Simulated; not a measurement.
Sb: equation of state with PBEsol

The system is Sb.

```
CELL_PARAMETERS angstrom
3.16000 0.00000 0.00000
0.00000 3.16000 0.00000
0.00000 0.00000 3.16000
ATOMIC_POSITIONS crystal
Sb 0.00000 0.00000 0.00000
```

This isn't the form of Sb at room conditions, which is rhombohedral.

```yaml
Program: an electronic-structure code
Task: equation of state
Functional: PBEsol
Potentials_or_basis: all-electron LAPW, scalar-relativistic
Basis_error_allowed: 0.0005 eV/atom
k_mesh: 8 × 8 × 8
Occupations: fermi-dirac, width 0.05 eV
Spin: no spin polarisation
```

The equilibrium volume is 28.90 Å³/atom (rough: see the caveat) and the bulk modulus is 65 GPa (rough).

Energy against volume, from the lowest point:
```csv
volume (Å³/atom),energy (meV/atom)
29.661,0.00
30.292,8.63
30.923,21.52
31.554,38.16
32.186,58.10
32.817,80.95
33.448,106.34
```

All runs of the series together: 15 s on 1 thread of Intel(R) Xeon(R) 6975P-C (Granite Rapids) (shared host).

Caveat: the minimum lies near or beyond the end of the volumes run. The run has no spin-orbit coupling, so splittings on Sb are missing.
